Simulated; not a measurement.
**Substitutions in WS$_{2}$**

All numbers below come from DFT PBE+D3(BJ), scalar-relativistic, plane waves, PAW. Settings: 420 eV cutoff, 12×12×4 k-mesh, Gaussian smearing of 0.02 eV, no spin polarisation.

Starting point, cell and atoms relaxed:

```yaml
crystal:
  lattice:
    - [3.15416, 0.00000, 0.00000]
    - [-1.57708, 2.73158, 0.00000]
    - [0.00000, 0.00000, 12.13575]
  atoms:
    - { symbol: W, position: [0.33333, 0.66667, 0.75000] }
    - { symbol: W, position: [0.66667, 0.33333, 0.25000] }
    - { symbol: S, position: [0.33333, 0.66667, 0.12025] }
    - { symbol: S, position: [0.66667, 0.33333, 0.62025] }
    - { symbol: S, position: [0.33333, 0.66667, 0.37975] }
    - { symbol: S, position: [0.66667, 0.33333, 0.87975] }
```

Each substitution replaces an element on all its sites; cell and atoms are then relaxed within the symmetry of the start. The crystals needn't be the stable forms of their compositions. Mesh and smearing follow each crystal's size and gap, and all runs are without spin polarisation. Gaps are Kohn–Sham gaps over the whole zone.

Energies of formation count from the elements' standard states in the same functional (gases as molecules, bromine and mercury as crystals, carbon as graphite, phosphorus as black phosphorus), at zero temperature and without zero-point motion.

Spin-orbit coupling is left out, which matters for the bands and energies of heavy elements.

(1) Rank these by volume per atom, smallest first.
A. Te2W (S→Te)
B. WS2 (the start)
C. ReS2 (W→Re)
D. WSe2 (S→Se)
E. TaS2 (W→Ta)

(2) Rank them by formation energy in this structure, most negative first.
A. ReS2 (W→Re)
B. Te2W (S→Te)
C. WS2 (the start)
D. TaS2 (W→Ta)
E. WSe2 (S→Se)

## Answers

(1) C (16.68 Å³), B (17.43 Å³), E (18.94 Å³), D (19.84 Å³), A (24.29 Å³).

(2) D (-1.101 eV/atom), C (-0.880 eV/atom), E (-0.561 eV/atom), A (-0.314 eV/atom), B (-0.068 eV/atom).

Run times: 7 of the runs behind this (inputs of 6 atoms) needed 28 to 68 s of wall time each (median 45 s), on one thread of Arm Neoverse V2. Launch command: `dft run input.yaml --threads 1 --pin off --max-ram 2560MiB --backend cpu --events-out ev --progress --plain --runs-dir out`. The hosts were shared with other jobs. The program was a development build.
